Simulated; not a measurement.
**Strain and the gap of LiBr (Fm-3m)**

LiBr (started from an entry of an open crystallographic database), relaxed with r2SCAN in a PAW code. The symmetry is Fm-3m (No. 225, cubic); a = 5.479 Å in the conventional setting, 20.56 Å³ an atom. Li is surrounded by 6 Br at 2.74 Å; Br is surrounded by 6 Li at 2.74 Å.

The axes x, y and z are those of this cell:
```xyz
2
Lattice="0.0000 2.7395 2.7395 2.7395 0.0000 2.7395 2.7395 2.7395 0.0000" Properties=species:S:1:pos:R:3 pbc="T T T"
Li    0.0000    0.0000    0.0000
Br    2.7395    2.7395    2.7395
```

Unstrained: PBE gives an indirect gap of 4.985 eV, from Γ–K (0.22 of the way from Γ) to Γ; the least direct gap is 4.991 eV at Γ. Least and direct gap differ so little that the kind isn't settled. With r2SCAN the valence top lies at Γ–K (0.22 of the way from Γ) and the conduction bottom at Γ, 5.877 eV higher; the smallest vertical gap, at Γ, is 5.879 eV. Least and direct gap differ so little that the kind isn't settled. With HSE06 the valence top lies at Γ–K (0.22 of the way from Γ) and the conduction bottom at Γ, 6.209 eV higher; the smallest vertical gap, at Γ, is 6.213 eV. Least and direct gap differ so little that the kind isn't settled. Meshes: PBE 8×8×8, r2SCAN 8×8×8, HSE06 6×6×6. Strains are changes of length per length, and xy shears are angles. After each strain the atoms were relaxed again with r2SCAN within the symmetry that the strain leaves, so tilts or polar shifts that break it weren't tested; points keep the names that they have in the unstrained zone. Calculated for a static, non-magnetic cell.

Changes of the least gap in eV (an overlap counts as a negative gap):
```tsv
strain	volume change (%)	space group	PBE	r2SCAN	HSE06	energy rise, r2SCAN (meV/atom)
xy shear, engineering strain (angle) -5.6 %	-0.1	Immm	-0.194	-0.206	-0.204	4.3
uniaxial +2.78 % along z	+2.8	I4/mmm	-0.158	-0.175	-0.170	2.1
```

Xy shear, engineering strain (angle) -5.6 %. HSE06: the gap goes from 6.209 to 6.005 eV (-0.204 eV); least and direct gap lie within 0.04 eV, so its kind isn't settled. Stress change with r2SCAN, compression positive: xx +0.10, yy +0.10, zz -0.04, xy +1.20 GPa.

Uniaxial +2.78 % along z, other directions held. HSE06: the gap goes from 6.209 to 6.039 eV (-0.170 eV); least and direct gap lie within 0.04 eV, so its kind isn't settled. Stress change with r2SCAN, compression positive: xx -0.46, yy -0.46, zz -1.13 GPa.

Spin-orbit coupling is left out.

Where an edge lies off the special points, it is a point of the mesh or the k point where a search put PBE's edge or least direct gap, reused for the other functionals, whose own edges may lie a little apart.

The meshes of the hybrids are coarse, so their gaps aren't converged to the digits shown.

Wall time of the runs with 2 atoms in the input: PBE single point (3 runs), 0.43 to 1.6 s each; r2SCAN single point (3 runs), 0.84 to 3.4 s each; HSE06 single point (3 runs), 15 to 37 s each. They ran on 4 threads of Arm Neoverse N1 or Intel Xeon Platinum 8375C (Ice Lake). Launch command: `dft run input.yaml --threads 4 --pin off --max-ram 5529MiB --backend cpu --events-out ev --progress --plain --runs-dir out`. Each time covers all that its run computed. The hosts were shared, so the times are rough. The program was a development build.
